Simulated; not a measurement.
Polymorphs of B₄C

The calculation used DFT PBE, scalar-relativistic, plane waves, PAW. Settings: cutoff 420 eV, Γ-centred meshes no coarser than 0.19 Å⁻¹ for metals and 0.3 Å⁻¹ for insulators (2π included), Gaussian smearing.

All energies are static (0 K, no zero-point motion). The comparison covers the computed candidates alone. For metals, differences of a few meV/atom aren't resolved. No run is spin-polarised.

| # | started from | space group | atoms | V (Å³/atom) | ΔE (meV/atom) | gap on mesh (eV) |
| --- | --- | --- | --- | --- | --- | --- |
| 1 | database cell | Cm (No. 8) | 15 | 7.3 | 0 | 2.90 |
| 2 | a random cell | Cm (No. 8) | 5 | 7.8 | 545 | 0.00 |
| 3 | a random cell | F-43m (No. 216) | 5 | 10.9 | 606 | 1.54 |
| 4 | sites of a reported NbCl4 cell, changed | C2/m (No. 12) | 10 | 7.2 | 659 | 0.00 |
| 5 | sites of a reported PdF4 cell, changed | Fddd (No. 70) | 10 | 7.5 | 678 | 0.00 |
| 6 | sites of a reported VP4 cell, changed | C2/c (No. 15) | 10 | 6.6 | 839 | 0.00 |
| 7 | sites of a reported SnF4 cell, changed | I4/mmm (No. 139) | 5 | 6.8 | 1365 | 0.00 |
| 8 | sites of a reported SiF4 cell, changed | Im-3m (No. 229) | 5 | 6.3 | 1500 | 0.00 |
| 9 | sites of a reported SrGa4 cell | I4/mmm (No. 139) | 5 | 6.6 | 1566 | 0.00 |
| 10 | sites of a reported ScAg4 cell, changed | I4/mmm (No. 139) | 5 | 6.4 | 1656 | 0.00 |

The lowest structure: Space group Cm (No. 8), monoclinic, a = 8.776 Å, b = 5.605 Å, c = 5.056 Å, β = 118.8°. Around B on Wyckoff site a (1 atom of the primitive cell) lie 1 C at 1.66 Å and 5 B at 1.80–1.83 Å; around B on Wyckoff site b (2 atoms of the primitive cell) lie 5 B at 1.74–1.80 Å and 1 C at 1.77 Å; B on Wyckoff site b (2 atoms of the primitive cell) has 6 B at 1.74–1.83 Å; B on Wyckoff site a (1 atom of the primitive cell) is coordinated by 1 C at 1.59 Å, 1 C at 1.74 Å and 4 B at 1.76–1.79 Å; B on Wyckoff site a (1 atom of the primitive cell) has 1 C at 1.61 Å and 5 B at 1.75–1.80 Å. Its energy against the elements is -0.100 eV/atom. The zero of energy is the lowest elemental structures computed at the same level; no fitted shifts are applied.

Space group Cm (No. 8). a = 8.776 Å, b = 5.605 Å, c = 5.056 Å, α = 90.00°, β = 118.83°, γ = 90.00°
```json
{"atom": "B", "site": "2a", "symmetry": "m", "x": "0.5081", "y": "0.0000", "z": "0.1624"}
{"atom": "B", "site": "4b", "symmetry": "1", "x": "0.3368", "y": "0.8390", "z": "0.5154"}
{"atom": "B", "site": "4b", "symmetry": "1", "x": "0.6685", "y": "0.1624", "z": "0.4952"}
{"atom": "B", "site": "2a", "symmetry": "m", "x": "0.6933", "y": "0.0000", "z": "0.8192"}
{"atom": "B", "site": "2a", "symmetry": "m", "x": "0.3101", "y": "0.0000", "z": "0.1883"}
{"atom": "B", "site": "4b", "symmetry": "1", "x": "0.4425", "y": "0.7458", "z": "0.3053"}
{"atom": "B", "site": "4b", "symmetry": "1", "x": "0.5607", "y": "0.2566", "z": "0.7008"}
{"atom": "B", "site": "2a", "symmetry": "m", "x": "0.9995", "y": "0.0000", "z": "0.0111"}
{"atom": "C", "site": "2a", "symmetry": "m", "x": "0.4969", "y": "0.0000", "z": "0.8250"}
{"atom": "C", "site": "2a", "symmetry": "m", "x": "0.8755", "y": "0.0000", "z": "0.1187"}
{"atom": "C", "site": "2a", "symmetry": "m", "x": "0.1209", "y": "0.0000", "z": "0.8959"}
```

The second: Space group Cm (No. 8), monoclinic, a = 7.875 Å, b = 2.781 Å, c = 4.125 Å, β = 120.6°. Around B on Wyckoff site a (1 atom of the primitive cell) lie 1 B at 1.54 Å, 1 C at 1.58 Å and 4 B at 1.84–1.93 Å; around B on Wyckoff site a (1 atom of the primitive cell) lie 1 B at 1.54 Å, 1 C at 1.60 Å, 2 B at 1.77 Å and 2 B at 1.87 Å; B on Wyckoff site a (1 atom of the primitive cell) is coordinated by 2 C at 1.67 Å, 4 B at 1.87–1.93 Å and 1 B at 2.10 Å; B on Wyckoff site a (1 atom of the primitive cell) is coordinated by 1 C at 1.61 Å and 4 B at 1.77–1.84 Å.

Time and hardware: 14 of the runs behind this (inputs of 2 to 15 atoms) needed 0.82 s to 5.5 min of wall time each (median 98 s), on 1 to 8 threads of Arm Neoverse V2 or Intel Xeon at 2.5 GHz (Skylake/Cascade Lake), where recorded. Launch command of the longest: `dft run input.yaml --threads 1 --pin off --max-ram 2560MiB --backend cpu --events-out ev --progress --plain --runs-dir out`. Some hosts were shared, and the program was a development build.
